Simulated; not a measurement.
Relaxed sheet of GaSe:

```
CELL_PARAMETERS angstrom
3.77030 0.00000 0.00000
-1.88515 3.26518 0.00000
0.00000 0.00000 35.59027
ATOMIC_POSITIONS crystal
Se 0.33333 0.66667 0.43246
Ga 0.66667 0.33333 0.46566
Ga 0.66667 0.33333 0.53437
Se 0.33333 0.66667 0.56757
```

Level of theory: DFT PBE+D3(BJ), scalar-relativistic, plane waves, PAW. Settings: cutoff 420 eV, Γ-centred mesh 9×9×1 on the computed 4-atom cell, Gaussian smearing of 0.02 eV; no spin polarisation. The sheet is isolated along c (Coulomb cut-off).

Atoms relax at each strain; stress is positive in compression. Unstrained: gap 2.06 eV, thickness 4.809 Å.

Under biaxial strain:

```json
{"strain (%)": "-4", "ΔE (meV/cell)": "?", "σxx (N/m)": "?", "σyy (N/m)": "?", "gap": "?", "thickness (Å)": "?"}
{"strain (%)": "-2", "ΔE (meV/cell)": "29.4", "σxx (N/m)": "2.00", "σyy (N/m)": "2.00", "gap": "2.49 eV", "thickness (Å)": "4.873"}
{"strain (%)": "+2", "ΔE (meV/cell)": "26.6", "σxx (N/m)": "-1.65", "σyy (N/m)": "-1.65", "gap": "1.61 eV", "thickness (Å)": "4.743"}
{"strain (%)": "+4", "ΔE (meV/cell)": "101.2", "σxx (N/m)": "-3.01", "σyy (N/m)": "-3.01", "gap": "1.21 eV", "thickness (Å)": "4.678"}
{"strain (%)": "+7", "ΔE (meV/cell)": "288.0", "σxx (N/m)": "-4.57", "σyy (N/m)": "-4.57", "gap": "0.70 eV", "thickness (Å)": "4.575"}
```

Q: Fill in the missing row.

A: ΔE (meV/cell): 123.5, σxx (N/m): 4.39, σyy (N/m): 4.39, gap: 2.31 eV, thickness (Å): 4.938.

An odd mesh misses points on the zone edge, so a gap read on it can be too wide.

Wall-clock times with 4 atoms in the input, where recorded: PBE+D3(BJ) relaxation (5 runs), 43 to 59 s each on 2 threads; PBE+D3(BJ) cell relaxation (2 runs), 2 to 2.5 min each on 1 to 2 threads. They ran on Arm Neoverse V2 or Intel Xeon at 2.5 GHz (Skylake/Cascade Lake), where recorded. Each time covers all that its run computed. Some hosts were shared, and the program was a development build.
